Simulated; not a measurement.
A 4-atom cell of WO3 (Pm-3m) from a materials database, relaxed with r2SCAN, was run in a PAW code under altered settings. All numbers are computed, without spin polarisation but where a row says otherwise.

```
CELL_PARAMETERS angstrom
3.79643 0.00000 0.00000
0.00000 3.79643 0.00000
0.00000 0.00000 3.79643
ATOMIC_POSITIONS crystal
W 0.00000 0.00000 0.00000
O 0.00000 0.00000 0.50000
O 0.00000 0.50000 0.00000
O 0.50000 0.00000 0.00000
```

The base run's other keys:
```yaml
kpoints:
  mp_grid: { grid: [4, 4, 4] }
hamiltonian:
  xc: hse06
scf:
  occupations: { method: fixed }
  n_extra_bands: 5
```

It takes 15 iterations with 1045 plane waves at 420 eV and 10 k points, and leaves a mean stress of -2.87 GPa. The gap over this mesh is 1.678 eV. It ran on 4 threads of AMD EPYC 7R43 64-Core Processor (Zen 3), on a shared host.

Outcomes, with energy and stress as changes against the base:
```tsv
setting	outcome	ΔF (meV/atom)	Δ mean stress (GPa)	gap on the mesh (eV)	iterations	wall time
hamiltonian.xc: hf	converged	–	-7.2	9.341	27	12 s
PBE hybrid, exx coeff 0.4, omega 0.2078 1/Å	converged	–	-5.0	2.420	18	9.3 s
PBE hybrid, exx coeff 0.5, omega 0.3 1/Å	converged	–	-7.5	2.486	20	9.5 s
basis.xc_grid: 3	converged	0.0	0.0	1.678	15	7.9 s
```
A dash marks a value that wasn't obtained or can't be compared. Stress is positive in compression. The base took 9.9 s.

- hamiltonian.xc: hf. The mean stress moves by -7.2 GPa and the gap on the mesh by +7.663 eV (to 9.341). It's another functional on the same cell, so totals aren't comparable.
- PBE hybrid, exx coeff 0.4, omega 0.2078 1/Å. That is 40 % exact exchange, screened with ω = 0.2078 1/Å, against HSE06's 25 % screened at 0.208 1/Å. The mean stress moves by -5.0 GPa and the gap on the mesh by +0.742 eV (to 2.420). Totals of different functionals aren't comparable.
- PBE hybrid, exx coeff 0.5, omega 0.3 1/Å. That is 50 % exact exchange, screened with ω = 0.3 1/Å, against HSE06's 25 % screened at 0.208 1/Å. The mean stress moves by -7.5 GPa and the gap on the mesh by +0.808 eV (to 2.486). Totals of different functionals aren't comparable.

Within 1 meV an atom, 0.1 GPa and 0.005 eV of the base stay: basis.xc_grid: 3.

No spin-orbit coupling is included; it can move band edges with weight on the heavy atoms by tenths of an eV.

The program warns that its thresholds are loose for a hybrid's stress.

The meshes of the hybrids are coarse, so their gaps aren't converged to the digits shown.
